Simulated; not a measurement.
NiO2:

```
Ni O
1.0
     2.91215    0.00000    0.00000
    -1.45608    2.52200    0.00000
     0.00000    0.00000   10.55527
Ni O
2 4
Direct
  0.00000 0.00000 0.50000
  0.00000 0.00000 0.00000
  0.33333 0.66667 0.58908
  0.33333 0.66667 0.91092
  0.66667 0.33333 0.41092
  0.66667 0.33333 0.08908
```

The cell comes from a database or a generator and needn't be the stable form of this composition.

Program: an electronic-structure code. Alike in all runs: task single point; level PBE; potentials or basis built-in PAW; spin collinear, ferromagnetic start; cell as given; k mesh 9 × 9 × 2; cutoff (eV) 420; smearing fermi-dirac 0.05 eV.

Order these runs on this cell by their pressure, lowest first.
A. fixed moment (μB) 1.5
B. fixed moment (μB) 3.0
C. fixed moment (μB) 0.5
D. fixed moment (μB) 4.0

C (-8.9 GPa), A (-6.9 GPa), B (-3.0 GPa), D (-0.4 GPa).

Caveats: the total moment is fixed, so each spin has its own Fermi level; the thresholds are loose for stress.

Time and hardware: 4 timed runs behind this (PBE single point; inputs of 6 atoms) needed 4.8 to 6.6 s of wall time each, on 2 threads of Intel Xeon Platinum 8488C (Sapphire Rapids). The hosts were shared with other jobs. The program was a development build.
